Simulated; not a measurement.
## Spin-resolved density of states of Gd (P63/mmc)

```
Gd
1.0
     3.63600    0.00000    0.00000
    -1.81800    3.14887    0.00000
     0.00000    0.00000    5.78260
Gd
2
Direct
  0.33333 0.66667 0.25000
  0.66667 0.33333 0.75000
```

The source of the geometry is a structure as deposited in COD; atoms and cell stay fixed.

Functional, mesh and filling: r²SCAN, 9×9×5 k mesh, Fermi–Dirac smearing of 0.05 eV. LAPW is all-electron LAPW. Site moments are integrated in spheres about the atoms. Start moments (μB): Gd1 7.6, Gd2 7.6.

Question: Give the density of states by spin, smoothed by a Gaussian of 0.15 eV.

Answer: 
```tsv
E − E_F (eV)	majority (states/eV/cell)	minority (states/eV/cell)
-7.00	0.00	0.00
-6.70	0.00	0.00
-6.40	0.01	0.00
-6.10	3.64	0.00
-5.80	34.33	0.00
-5.50	8.93	0.00
-5.20	0.14	0.00
-4.90	0.11	0.00
-4.60	0.15	0.00
-4.30	0.19	0.00
-4.00	0.22	0.02
-3.70	0.26	0.06
-3.40	0.37	0.09
-3.10	0.56	0.14
-2.80	0.85	0.19
-2.50	0.77	0.22
-2.20	1.00	0.26
-1.90	1.22	0.36
-1.60	1.05	0.60
-1.30	1.38	1.07
-1.00	1.51	1.39
-0.70	1.83	1.36
-0.40	0.95	0.81
-0.10	0.70	0.42
0.20	1.02	0.81
0.50	1.80	1.45
0.80	2.07	2.79
1.10	1.62	8.37
1.40	1.50	24.61
1.70	1.53	12.74
2.00	1.06	2.53
2.30	0.60	2.66
2.60	0.78	2.53
2.90	0.89	2.24
3.20	0.80	1.72
3.50	0.96	0.93
3.80	1.07	0.44
4.10	1.09	0.63
```
Site moments (μB): Gd1 7.74, Gd2 7.74. Cell moment 15.88 μB.

Question: How large is the spin polarisation of the states at the Fermi level?

Answer: (N↑ − N↓)/(N↑ + N↓) = +29 %, from 0.68 and 0.38 states/eV; these are averaged over the run's smearing, not the smoothing of the table, and they move with the mesh.

Löwdin populations of d and f shells (filled inner shells left out):

```json
{"shell": "Gd1 5d", "up": "1.54", "down": "0.70"}
{"shell": "Gd1 4f", "up": "6.99", "down": "0.02"}
{"shell": "Gd2 5d", "up": "1.54", "down": "0.70"}
{"shell": "Gd2 4f", "up": "6.99", "down": "0.02"}
```

Without U a semilocal functional puts the f levels too near the Fermi level, which can change moments and the order of magnetic states; site and cell moments are spin moments. Spin–orbit coupling is left out although heavy atoms are present. In at least one run the program's final test of stability wasn't made or came to no verdict. With open f shells a run can end in a state that isn't the lowest. None of this fixes the real material's magnetic order: only patterns that fit the cell were computed, at zero temperature, with a functional that can overstate moments.

The run behind this (2 atoms in its input) took 63 s of wall time on one thread of Arm Neoverse V1, with a peak memory of 0.63 GiB. Launch command: `dft run input.yaml --threads 1 --pin off --max-ram 3072MiB --backend cpu --events-out ev --progress --plain --runs-dir out`. The host was shared, so the time is rough. The program was a development build.
